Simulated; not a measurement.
# AgI: energy and pressure over a range of volumes

An exercise on one series of results from a longer session: the logs are not shown, and one member is left open.

Computed with an electronic-structure code (DFT PBEsol, scalar-relativistic, unless a step's input says otherwise).

## The system as given

It takes space group Fm-3m (No. 225, cubic). The conventional cell has a = 6.067 Å, b = 6.067 Å, c = 6.067 Å, α = 90.00°, β = 90.00°, γ = 90.00°. Around Ag (site symmetry m-3m) lie 6 I at 3.03 Å. I (site symmetry m-3m) is surrounded by 6 Ag at 3.03 Å.

Structure file:

```
Ag I
1.0
     0.00000    3.03350    3.03350
     3.03350    0.00000    3.03350
     3.03350    3.03350    0.00000
Ag I
1 1
Cartesian
  0.0000 0.0000 0.0000
  3.0335 3.0335 3.0335
```

The cell is a deposited one (Crystallography Open Database entry 1509386); the temperature and pressure of the measurement aren't taken into account, and nothing was relaxed.

Atoms are numbered in the order of the input: Ag1, I2.

Set-up of the first run:

input.yaml

```yaml
crystal:
  lattice:
    - [0.0, 2.9721012423, 2.9721012423]
    - [2.9721012423, 0.0, 2.9721012423]
    - [2.9721012423, 2.9721012423, 0.0]
  atoms:
    - { symbol: Ag, position: [0.0, 0.0, 0.0] }
    - { symbol: I, position: [0.5, 0.5, 0.5] }
kpoints:
  mp_grid: { grid: [8, 8, 8] }
scf:
  occupations: { method: fermi_dirac, width: 0.02 }
hamiltonian:
  xc: pbesol
  pseudopotentials: { kind: all_electron, lapw: { basis_error: 0.00025 } }
output:
  forces: true
  stress: true
  eigenvalues: true
```

Started as:

```sh
> dft run input.yaml --threads 1 --pin off --max-ram 3072MiB --backend cpu --events-out ev --progress --plain --runs-dir out
```

Among the steps run: Volume × 0.9405, LAPW; Volume × 0.9405, PAW; Volume × 0.9405, crystal datasets; Volume × 0.97, LAPW; Volume × 0.97, PAW; Volume × 1.03, LAPW; Volume × 1.03, PAW; Volume × 1.06, LAPW; Volume × 1.06, PAW; Volume × 1.06, crystal datasets.

One of the session's tables, all rows but one given; the rest of the session is left out.

| method | volume (Å³/atom) | pressure (GPa) | gap on the k mesh (eV) |
| --- | --- | --- | --- |
| LAPW | 26.254 | 1.04 | 0.32 |
| LAPW | 27.077 | -0.46 | 0.41 |
| LAPW | 27.915 | -1.70 | 0.50 |
| LAPW | 28.752 | -2.72 | 0.58 |
| LAPW | 29.590 | -3.54 | 0.65 |
| PAW | 26.254 | 1.03 | 0.32 |
| PAW | 27.077 | -0.47 | 0.41 |
| PAW | 27.915 | ? | ? |
| PAW | 28.752 | -2.72 | 0.58 |
| PAW | 29.590 | -3.55 | 0.65 |
| crystal datasets | 26.254 | 1.04 | 0.32 |
| crystal datasets | 27.915 | -1.70 | 0.50 |
| crystal datasets | 29.590 | -3.54 | 0.65 |

Estimate the missing values for PAW, 27.915.

As computed: pressure (GPa): -1.71; gap on the k mesh (eV): 0.50. In the column «pressure (GPa)» it lies between PAW, 28.752 (-2.72) and LAPW, 27.915 (-1.70).

To keep in mind: Spin-orbit coupling is left out, though the cell holds I; in elements this heavy it can shift bands and gaps by tenths of an eV. Warnings in the runs' records: gradients without spin orbit, crystal datasets made.

Run times: 13 timed runs behind this (inputs of 2 atoms) took 2.3 to 18 s of wall time each (median 8.8 s), on one thread of Arm Neoverse V2 or Intel Xeon 6975P-C (Granite Rapids). The hosts were shared with other jobs. The program was a development build.
